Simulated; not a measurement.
NbTe2:

```xyz
3
Lattice="3.7205 0.0000 0.0000 -1.8602 3.2220 0.0000 0.0000 0.0000 7.1483" Properties=species:S:1:pos:R:3 pbc="T T T"
Te    0.0000    2.1480    1.8183
Te    1.8602    1.0740    5.3300
Nb    0.0000    0.0000    0.0000
```

Measurements of this composition are mostly on another form, of space group No. 12.

* Program: an electronic-structure code
* Task: relaxation of cell and atoms
* Functional: revPBE
* Potentials or basis: built-in PAW
* Cutoff: 420 eV (not typed: the program's choice for these potentials)
* k mesh: 8 × 8 × 4
* Occupations: fermi-dirac, width 0.05 eV
* Spin: no spin polarisation

At the start: volume 28.56 Å³/atom.

Where does the relaxation end?

It ends after 19 steps and the volume is 39.09 Å³/atom (+36.9 %); space group P-3m1 (No. 164, to 0.05 Å).

The path:
| step | energy change (eV) | largest force (eV/Å) | volume (Å³) |
| --- | --- | --- | --- |
| 1 | 0.0000 | 0.1599 | 85.69 |
| 2 | -0.0028 | 0.3077 | 87.15 |
| 3 | -0.0158 | 0.0692 | 88.89 |
| 4 | -0.0233 | 0.0760 | 91.07 |
| 5 | -0.0293 | 0.1603 | 94.71 |
| 6 | -0.0326 | 0.0972 | 96.95 |
| 7 | -0.0335 | 0.0054 | 97.13 |
| 8 | -0.0392 | 0.0054 | 97.13 |
| 9 | -0.0437 | 0.0177 | 99.95 |
| 10 | -0.0479 | 0.0457 | 103.83 |
| 11 | -0.0496 | 0.0467 | 107.80 |
| 12 | -0.0497 | 0.0016 | 108.13 |
| 13 | -0.0523 | 0.0016 | 108.13 |
| 14 | -0.0530 | 0.0003 | 109.89 |
| 15 | -0.0536 | 0.0376 | 113.96 |
| 16 | -0.0537 | 0.0234 | 116.15 |
| 17 | -0.0537 | 0.0047 | 117.02 |
| 18 | -0.0537 | 0.0020 | 117.28 |
| 19 | -0.0549 | 0.0018 | 117.28 |

Final structure:
```
Te Nb
1.0
     3.68857    0.00000    0.00000
    -1.84429    3.19440    0.00000
     0.00000    0.00000    9.95365
Te Nb
2 1
Direct
  0.33333 0.66667 0.18690
  0.66667 0.33333 0.81310
  0.00000 0.00000 0.00000
```

Caveat: the volume moved by over 15 %; the plane-wave basis is chosen anew once the cell has moved, so the energies of steps on either side of that aren't comparable; this functional lacks dispersion, which binds the layers, so the pressure and a relaxed spacing across them are unreliable, and here the layers came unbound; the PAW data sets come from PBE, with cores solved anew for the run's functional, which leaves a small shift of forces and pressure.

The revPBE cell relaxation behind this (3 atoms in its input) took 47 s of wall time on 2 threads of Intel Xeon 6975P-C (Granite Rapids), with a peak memory of 0.5 GiB. Launch command: `dft run input.yaml --threads 2 --pin off --max-ram 5632MiB --backend cpu --events-out ev --progress --plain --runs-dir out`. The host was shared with other jobs. The program was a development build.
